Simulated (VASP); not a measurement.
Write the native input for VASP 6.6.1 that does the following.

* Task: single point
* Functional: PBE
* Potentials or basis: VASP PAW PBE potentials, release 64 (Sn_d, S)
* Cutoff: 520 eV
* k mesh: 7 × 7 × 7
* Occupations: fermi-dirac, width 0.05 eV
* Spin: no spin polarisation
* Further INCAR settings: ALGO = Normal; EDIFF = 1e-07; NBANDS = 28

The structure of SnS lies in POSCAR:

```
SnS
1.0
    2.0740000000     -5.7400000000      0.0000000000
    2.0740000000      5.7400000000      0.0000000000
    0.0000000000      0.0000000000      4.1770000000
Sn S
2 2
Direct
    0.1200000000      0.8800000000      0.7500000000
    0.8800000000      0.1200000000      0.2500000000
    0.3490000000      0.6510000000      0.7500000000
    0.6510000000      0.3490000000      0.2500000000
```

Measurements of this composition are mostly on another form, of space group No. 62.

These files were run (other wordings do the same):

INCAR

```
SYSTEM = SnS
PREC = Accurate
ENCUT = 520
EDIFF = 1E-7
ISMEAR = -1
SIGMA = 0.05
LREAL = .FALSE.
LASPH = .TRUE.
NELM = 100
ALGO = Normal
ISIF = 2
LWAVE = .FALSE.
LCHARG = .FALSE.
GGA = PE
NBANDS = 28
```

KPOINTS

```
regular mesh
0
G
  7 7 7
  0 0 0
```

Potentials or basis: VASP PAW PBE potentials, release 64 (Sn_d, S).

Launch:

```console
$ cat potpaw_PBE.64/Sn_d/POTCAR potpaw_PBE.64/S/POTCAR > POTCAR
$ mpirun -np 1 vasp_std > vasp.out
```

Results of the run:

The pressure is -1.4 GPa, the largest force is 0.428 eV/Å and the band gap on the k mesh is 0.84 eV, indirect (least direct gap 0.98 eV).

Caveat: spin-orbit coupling is left out, which moves the levels of the heavy elements; an odd mesh through Γ misses points on the zone boundary, where band edges often lie; the cell was measured hot, at 905 K.

Wall time 5 min on 1 thread of Intel(R) Xeon(R) Platinum 8375C CPU @ 2.90GHz (Ice Lake), on a shared host, peak memory 0.33 GiB.
